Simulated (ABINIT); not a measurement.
A calculation with ABINIT 10.8.3 (patched build) of CsH (native input, structure from a POSCAR):

run.abi

```
pp_dirpath "./"
pseudos "Cs.GGA_PBE-JTH.xml, H.GGA_PBE-JTH.xml"

structure "poscar:POSCAR"
natom 2

ecut 25.0
pawecutdg 47.0

kptopt 1
ngkpt 7 7 7
nshiftk 1
shiftk 0.0 0.0 0.0

ixc 11

nband 9
occopt 3
tsmear 0.05 eV

nstep 100
tolvrs 1.0e-9

iomode 3
prtwf 0
prtden 0
prteig 0
prtebands 0
enunit 1
```

Contents of POSCAR:

```
CsH
1.0
    0.0000000000      3.1880000000      3.1880000000
    3.1880000000      0.0000000000      3.1880000000
    3.1880000000      3.1880000000      0.0000000000
Cs H
1 1
Direct
    0.0000000000      0.0000000000      0.0000000000  Cs
    0.5000000000      0.5000000000      0.5000000000  H
```

Potentials or basis: JTH PAW PBE v2.0.

The run is started by

```console
$ abinit run.abi > log 2>&1
```

Write the same calculation in another form: ASE script, structure from a POSCAR.

As run:

File run.py:

```python
import json, os
import numpy as np
from ase.units import GPa
from ase.calculators.abinit import Abinit, AbinitProfile
from ase.io import read

atoms = read('POSCAR')

profile = AbinitProfile(command='abinit', pp_paths=[os.path.abspath('pseudos')])
params = dict(
    pps='pawxml', xc='PBE',
    ecut=680.2847,
    pawecutdg=1278.9352,
    kptopt=1,
    ngkpt=[7, 7, 7],
    nshiftk=1,
    shiftk=[0.0, 0.0, 0.0],
    ixc=11,
    nband=9,
    occopt=3,
    tsmear=0.05,
    nstep=100,
    tolvrs=1e-09,
    prtwf=0,
    prtden=0,
)

atoms.calc = Abinit(profile=profile, directory='run', **params)
energy = atoms.get_potential_energy()
forces = atoms.get_forces()
stress = atoms.get_stress()
print(f'energy {energy:.6f} eV')
print('forces (eV/A)')
print(np.round(forces, 5))
print('stress (GPa, Voigt, tension positive)', np.round(stress / GPa, 4))
json.dump(dict(energy=energy, forces=forces.tolist(), stress=stress.tolist(), cell=atoms.cell.tolist(), frac=atoms.get_scaled_positions(wrap=False).tolist()), open('results.json', 'w'))
```

The input POSCAR:

```
CsH
1.0
    0.0000000000      3.1880000000      3.1880000000
    3.1880000000      0.0000000000      3.1880000000
    3.1880000000      3.1880000000      0.0000000000
Cs H
1 1
Direct
    0.0000000000      0.0000000000      0.0000000000
    0.5000000000      0.5000000000      0.5000000000
```

Potentials or basis: JTH PAW PBE v2.0.

Launch:

```console
$ python run.py
```

Both were run:

|  | native input, structure from a POSCAR | ASE script, structure from a POSCAR |
| --- | --- | --- |
| Pressure | 0.1 GPa | 0.1 GPa |
| Band gap on the k mesh | 2.56 eV, direct | 2.56 eV, direct |
| Valence electrons inside the program's atomic spheres | Cs 5.36; H 0.40 | Cs 5.36; H 0.40 |

Keys that steer only the numerical path or the files written may differ.

Caveat: spin-orbit coupling is left out, which moves the levels of the heavy elements; an odd mesh through Γ misses points on the zone boundary, where band edges often lie.

Cost: of two timed runs behind this (PBE single point; inputs of 2 atoms), the shorter took 9.7 s of wall time and the longer 10 s, on one thread of Intel Xeon 6975P-C (Granite Rapids). The hosts were shared with other jobs, which can slow a run.
